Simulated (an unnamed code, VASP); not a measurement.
Given: the input of a run of VASP 6.6.1 on Mg.

INCAR

```
SYSTEM = Mg
PREC     = Accurate       ! precision mode
ENCUT    = 600            ! plane-wave cutoff, eV
EDIFF    = 1E-6           ! SCF threshold, eV
ISMEAR   = -1             ! smearing method
SIGMA    = 0.05           ! smearing width, eV
LREAL    = .False.        ! projectors in reciprocal space
LASPH    = .True.         ! aspherical terms in the spheres
NELM     = 60             ! most SCF steps
ALGO     = Normal         ! electronic algorithm
ISIF     = 3              ! what is computed and relaxed
LWAVE    = .False.        ! write WAVECAR
LCHARG   = .False.        ! write CHGCAR
GGA      = RP             ! functional
IVDW     = 12             ! dispersion correction
IBRION   = 2              ! ionic algorithm
NSW      = 40             ! ionic steps
EDIFFG   = -0.01          ! ionic threshold
```

File KPOINTS:

```
Automatic mesh
0
Gamma
  10 10 5
  0 0 0
```

Contents of POSCAR:

```
Mg
1.0
    3.2093000000      0.0000000000      0.0000000000
   -1.6046500000      2.7793353284      0.0000000000
    0.0000000000      0.0000000000      5.2103000000
Mg
2
Direct
    0.6666666667      0.3333333333      0.7500000000
    0.3333333333      0.6666666667      0.2500000000
```

Potentials or basis: VASP PAW PBE potentials, release 64 (Mg).

Run with:

```bash
$ cat potpaw_PBE.64/Mg/POTCAR > POTCAR
$ mpirun -np 1 vasp_std > vasp.out
```

Question: Translate it to the unnamed code. Potentials there: unnamed-code PAW.

Answer: As run (the cutoff follows the program's own potentials):

input.yaml

```yaml
crystal:
  lattice:
    - [3.2093, 0.0, 0.0]
    - [-1.60465, 2.7793353284, 0.0]
    - [0.0, 0.0, 5.2103]
  atoms:
    - { symbol: Mg, position: [0.6666666667, 0.3333333333, 0.75] }
    - { symbol: Mg, position: [0.3333333333, 0.6666666667, 0.25] }
hamiltonian:
  xc: rpbe
  pseudopotentials: { kind: paw }
  dispersion: d3bj
kpoints:
  mp_grid: { grid: [10, 10, 5] }
scf:
  occupations: { method: fermi_dirac, width: 0.05 }
output:
  forces: true
  stress: true
relax:
  f_tol: 0.01
  max_steps: 40
  cell: { stress_tol: 0.05 }
```

Potentials or basis: unnamed-code PAW.

Launch:

```sh
$ dft run input.yaml --threads 2 --pin off --max-ram 5632MiB --backend cpu --events-out ev --progress --plain --runs-dir out
```

Both were run:

|  | VASP | unnamed code | unnamed code less VASP |
| --- | --- | --- | --- |
| relaxed volume (Å³/atom) | 16.78 | 16.81 | +0.027 |
| relaxed cell length with the largest relative difference (Å) | 2.875 | 2.876 | +0.0016 |
| energy change over the relaxation (meV/atom) | -353 | -345 | +8.2 |

The two sets of potentials don't hold the same shells in valence.

Caveats: the volume moved by over 15 %; the volume moved by -28 % from the deposited cell, more than functionals usually miss; the PAW data sets were made with another functional, which shifts forces and pressure a little (VASP); pairwise dispersion overbinds metals, which lowers pressure and volume (VASP); the plane-wave basis is chosen anew once the cell has moved, so the energies of steps on either side of that aren't comparable (unnamed code); the PAW data sets come from PBE, with cores solved anew for the run's functional, which leaves a small shift of forces and pressure (unnamed code).

Cost of the runs:

|  | VASP | unnamed code |
| --- | --- | --- |
| wall time | not given | 6.5 s |
| run on | 1 core | 2 threads |
| processor | Intel Xeon Platinum 8488C (Sapphire Rapids) | Intel Xeon at 2.7 GHz |
| launch command | `mpirun -np 1 vasp_std > vasp.out` | `dft run input.yaml --threads 2 --pin off --max-ram 5632MiB --backend cpu --events-out ev --progress --plain --runs-dir out` |

Each time is that of a single run on a host shared with other jobs, which can slow it. The unnamed code's time covers its whole relaxation, of 7 steps. The unnamed code was a development build.
